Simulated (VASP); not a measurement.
RbAsF6 under changes of volume

One of the cells (15.112 Å³/atom); the others are scaled copies at fixed shape and fractional positions:

```
CELL_PARAMETERS angstrom
3.74208 2.16049 2.49228
-3.74208 2.16049 2.49228
0.00000 -4.32098 2.49228
ATOMIC_POSITIONS crystal
Rb 0.50000 0.50000 0.50000
As 0.00000 0.00000 0.00000
F 0.71201 0.79961 0.07741
F 0.92259 0.28799 0.20039
F 0.20039 0.92259 0.28799
F 0.28799 0.20039 0.92259
F 0.79961 0.07741 0.71201
F 0.07741 0.71201 0.79961
```

The cell comes from a database or a generator and needn't be the stable form of this composition.

- Program: VASP 6.6.1
- Functional: PBE
- Potentials or basis: VASP PAW PBE potentials, release 64 (Rb_sv, As, F)
- Cutoff: 520 eV
- k mesh: 6 × 6 × 6
- Occupations: fermi-dirac, width 0.05 eV
- Spin: no spin polarisation

| volume (Å³/atom) | energy over the lowest point (meV/atom) | pressure (GPa) | gap on the mesh (eV) | largest force (eV/Å) |
| --- | --- | --- | --- | --- |
| 13.927 | 71.30 | 13.2 | 6.35 | 1.975 |
| 14.223 | 48.73 | 10.4 | 6.10 | 1.543 |
| 14.519 | 31.11 | 7.9 | 5.86 | 1.148 |
| 15.112 | ? | ? | ? | ? |
| 15.408 | 2.69 | 1.9 | 5.19 | 0.139 |
| 15.705 | 0.00 | 0.3 | 4.98 | 0.148 |

What does the run at 15.112 Å³/atom give?

Energy over the lowest point 8.49 meV/atom; pressure 3.7 GPa; gap on the mesh 5.40 eV; largest force 0.447 eV/Å.

Worked out: A Birch-Murnaghan fit of order 3 (a polynomial in V^(-2/3)) to the other rows has its minimum at 15.84 Å³/atom, just outside them, with B0 = V·E''(V) = 77 GPa and B' = 5.0 at fixed shape and positions, which overstates the stiffness. It gives 8.51 meV/atom at 15.112 Å³/atom, against the run's 8.49, and -dE/dV = 4.1 GPa, against 3.7. A straight line through the other rows of the gap, of slope -11.4 eV per unit of ln V (its deformation potential), gives 5.41 eV, against the run's 5.40.

Energies are extrapolated to zero smearing.

Caveats: forces of over 1 eV/Å show positions far from the minimum, so gaps and moduli don't describe the material at rest (some runs).

A mesh can miss the band edges. Spin-orbit coupling on As, Rb is left out.

Run times: 6 timed runs behind this (PBE equation of state; inputs of 8 atoms) took 54 to 76 s of wall time each (median 73 s), on one MPI rank of Intel Xeon 6975P-C (Granite Rapids). Launch command: `mpirun -np 1 vasp_std > vasp.out`. The hosts were shared with other jobs.
